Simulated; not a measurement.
**Two states of CaCrF6**

```xyz
8
Lattice="2.6708 1.5420 4.7226 -2.6708 1.5420 4.7226 0.0000 -3.0839 4.7226" Properties=species:S:1:pos:R:3 pbc="T T T"
Cr    0.0000    0.0000    0.0000
Ca    0.0000    0.0000    7.0838
F    -1.0950   -1.5420    8.3825
F     1.8829   -0.1773    8.3825
F    -0.7879    1.7193    8.3825
F     1.0950    1.5420    5.7851
F    -1.8829    0.1773    5.7851
F     0.7879   -1.7193    5.7851
```

The numbers come from plane-wave PAW DFT: r2SCAN, 500 eV, 4×4×4 (shifted by 0.5, 0.5, 0.5 steps) k points, fermi-dirac occupations (width 0.1248 eV). Nothing was relaxed.

State A: no moments (no spin polarisation). State B: Cr1 up (collinear spin).

Question: Which state is lower, and how do they differ?

Answer: State B is lower by 203.0 meV an atom at zero smearing; in free energy at this smearing B lies -177.2 meV an atom from A.

| state | free energy (meV/atom) | largest moment in a small sphere (μB) | net moment (μB/cell) | gap on mesh (eV) | pressure (GPa) | largest force (eV/Å) |
| --- | --- | --- | --- | --- | --- | --- |
| A | 177.2 | 0.00 | 0.00 | metal | -9.1 | 1.49 |
| B | 0.0 | 1.73 | 2.00 | 0.60 | -8.5 | 1.39 |

Origin: a database entry at a rescaled volume. Caveats: the Fermi level lies in a narrow band between gaps, which spin or distortion may split; the k mesh is coarse if the cell is a metal.

Of two timed runs behind this (inputs of 8 atoms), the shorter needed 46 s of wall time and the longer 61 s, on one thread (processor not recorded). The program was a development build.
